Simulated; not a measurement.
# Mo2N: strong compression

One table from this session's results is given with a row withheld; the runs are named, their logs left out.

Method: DFT PBEsol, with the methods named in each step.

### The system as given

It takes space group R-3m (No. 166, trigonal). The conventional cell has a = 2.894 Å, b = 2.894 Å, c = 14.876 Å, α = 90.00°, β = 90.00°, γ = 120.00°. Mo (site symmetry 3m) has 3 N at 2.14 Å in its first shell of neighbours. N (site symmetry -3m) has 6 Mo at 2.14 Å in its first shell of neighbours.

Structure file:

```xyz
3
Lattice="1.4471 0.8355 4.9587 -1.4471 0.8355 4.9587 0.0000 -1.6709 4.9587" Properties=species:S:1:pos:R:3 pbc="T T T"
Mo    0.0000    0.0000    3.6221
Mo    0.0000    0.0000   11.2541
N     0.0000    0.0000    0.0000
```

Whether this phase is the stable one at these pressures isn't tested.

Atoms are numbered in the order of the input: Mo1, Mo2, N3.

Set-up of the first run:

The input, input.yaml:

```yaml
crystal:
  lattice:
    - [1.4470675114, 0.8354648172, 4.9587304139]
    - [-1.4470675114, 0.8354648172, 4.9587304139]
    - [0.0, -1.6709296344, 4.9587304139]
  atoms:
    - { symbol: Mo, position: [0.243481858, 0.243481858, 0.243481858] }
    - { symbol: Mo, position: [0.756518142, 0.756518142, 0.756518142] }
    - { symbol: "N", position: [0.0, 0.0, 0.0] }
kpoints:
  mp_grid: { grid: [15, 15, 15] }
  band_path:
    path:
      - [0.0, 0.0, 0.0]
      - [0.5, 0.5, 0.5]
      - [0.814408848, 0.185591152, 0.5]
      - [0.5, -0.185591152, 0.185591152]
      - [0.5, 0.0, 0.0]
      - [0.0, 0.0, 0.0]
      - [0.342795576, -0.342795576, 0.0]
      - [0.657204424, 0.0, 0.342795576]
      - [0.5, 0.0, 0.5]
    npoints: 14
scf:
  occupations: { method: fermi_dirac, width: 0.05 }
hamiltonian:
  xc: pbesol
  pseudopotentials: { kind: all_electron, lapw: { basis_error: 0.001 } }
output:
  forces: true
  stress: true
  eigenvalues: true
  populations: true
```

Run with:

```
$ dft run input.yaml --threads 1 --pin off --max-ram 3072MiB --backend cpu --events-out ev --progress --plain --runs-dir out
```

Steps of the session up to this table: The reference volume, LAPW; Volume scaled by 1, crystal datasets; Volume scaled by 0.85, LAPW; Volume scaled by 0.8, LAPW; Volume scaled by 0.7, LAPW; Volume scaled by 0.7, crystal datasets.

One table of the session follows, with a row left open; its other results are not shown here.

```
          method  volume over the first  volume (Å³/atom)  pressure (GPa)  largest force (eV/Å)
            LAPW                      1            11.990           -6.52                 0.007
            LAPW                   0.85            10.191           63.79                 0.007
            LAPW                    0.8             9.592          103.33                 0.001
            LAPW                    0.7             8.393          225.04                 0.001
             PAW                      1            11.990           -6.52                 0.004
             PAW                   0.85            10.191           63.77                 0.009
             PAW                    0.8                 ?               ?                     ?
             PAW                    0.7             8.393          224.92                 0.000
crystal datasets                      1            11.990           -6.52                 0.007
crystal datasets                    0.7             8.393          225.04                 0.001
```

Estimate the missing values for PAW, 0.8.

The run gave: volume (Å³/atom): 9.592; pressure (GPa): 103.30; largest force (eV/Å): 0.003.

To keep in mind: Rows by PAW come from runs of the same series that aren't printed here. Warnings in the runs' records: gradients without spin orbit, crystal datasets made.

Timing: 14 timed runs behind this (inputs of 3 atoms) took 7.2 s to 2 min of wall time each (median 28 s), on one thread of Intel Xeon 6975P-C (Granite Rapids). The hosts were shared with other jobs. The program was a development build.
